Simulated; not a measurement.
Ba$_{2}$H$_{3}$I: where the heat goes in a short trajectory

Theory: DFT PBE, scalar-relativistic, plane waves, PAW. The runs took a 420 eV cutoff, a shifted (0.5, 0.5, 0.0 steps) 2×2×1 mesh and Fermi–Dirac smearing (0.16 eV). The mesh is coarse. No spin polarisation.

18 atoms start on the lattice sites below (V = 460.2 Å³, 1.06 times the source cell's; static pressure -1.60 GPa, largest force component 0.10 eV/Å) with velocities drawn for 1800 K; constant energy, at which the real crystal may have melted, fixed cell, 62 steps of 0.5 fs.

```
Ba H I
1.0
     6.93806   -4.00569    0.00000
    -6.93806   -4.00569    0.00000
     0.00000    0.00000   -8.27880
Ba H I
6 9 3
Direct
  0.33333 0.33333 0.31528
  0.66667 0.00000 0.31528
  0.00000 0.66667 0.31528
  0.00000 0.33333 0.68472
  0.33333 0.00000 0.68472
  0.66667 0.66667 0.68472
  0.33333 0.33333 0.64390
  0.66667 0.00000 0.64390
  0.00000 0.66667 0.64390
  0.00000 0.33333 0.35610
  0.33333 0.00000 0.35610
  0.66667 0.66667 0.35610
  0.33333 0.66667 0.50000
  0.66667 0.33333 0.50000
  0.00000 0.00000 0.50000
  0.33333 0.66667 0.00000
  0.66667 0.33333 0.00000
  0.00000 0.00000 0.00000
```

```
t (fs) T (K) kinetic energy (meV/atom) potential energy over the first frame (meV/atom) P with the kinetic part (GPa)
   0.0   1800                      219.7                                               0.0                          -0.62
   2.0   1725                      210.5                                               9.2                          -0.63
   4.0   1537                      187.7                                              32.1                          -0.57
   6.0   1292                      157.7                                              62.1                          -0.48
   8.0   1053                      128.6                                              91.3                          -0.37
  10.0    879                      107.3                                             112.6                          -0.26
  12.0    807                       98.5                                             121.4                          -0.17
  14.0    846                      103.3                                             116.6                          -0.10
  16.0    971                      118.5                                             101.3                          -0.06
  18.0   1133                      138.3                                              81.5                          -0.04
  20.0   1278                      156.0                                              63.8                          -0.03
  22.0   1365                      166.7                                              53.1                          -0.03
  24.0   1374                      167.8                                              52.0                          -0.05
  26.0   1311                      160.0                                              59.8                          -0.08
  28.0   1204                      147.0                                              72.8                          -0.11
  30.0   1100                      134.3                                              85.6                          -0.15
```

T counts 3N − 3 degrees of freedom. Means over every step of the second half, not only the rows shown: T = 1219 K, kinetic energy 148.8 meV/atom, potential energy 71.0 meV/atom, P = -0.07 GPa.

**Question.** Does the potential energy follow equipartition for harmonic vibrations?

**Answer.** In a harmonic crystal each vibration holds as much potential as kinetic energy on average, here 148.8 meV/atom. The run has 71.0, a ratio of 0.48. The deficit can mean that slow modes haven't yet taken up their share, or that the atoms found a lower arrangement than the start. At constant energy a start from the lattice sites hands about half of the kinetic energy to the potential, so T should settle near 900 K. So short a run gives a rough mean.

**Question.** Split the rise of pressure into the kinetic part and the rest. Can a thermal Grüneisen parameter be estimated?

**Answer.** The program counts the kinetic part as N k_B T/V = 0.66 GPa. The pressure lies 1.53 GPa over the static one in all, so the forces add 0.87 GPa. The potential energy lies far under its harmonic share, so slow or unstable modes may dominate and no γ is drawn.

Wall times with 18 atoms in the input: PBE single point, 2.6 s; PBE dynamics run, 2 min. They ran on 4 threads (processor not recorded). Launch command: `dft run input.yaml --threads 4 --pin off --max-ram 5120MiB --backend cpu --events-out ev --progress --plain --runs-dir out`. The times give a sense of scale, and aren't a controlled comparison. The program was a development build.
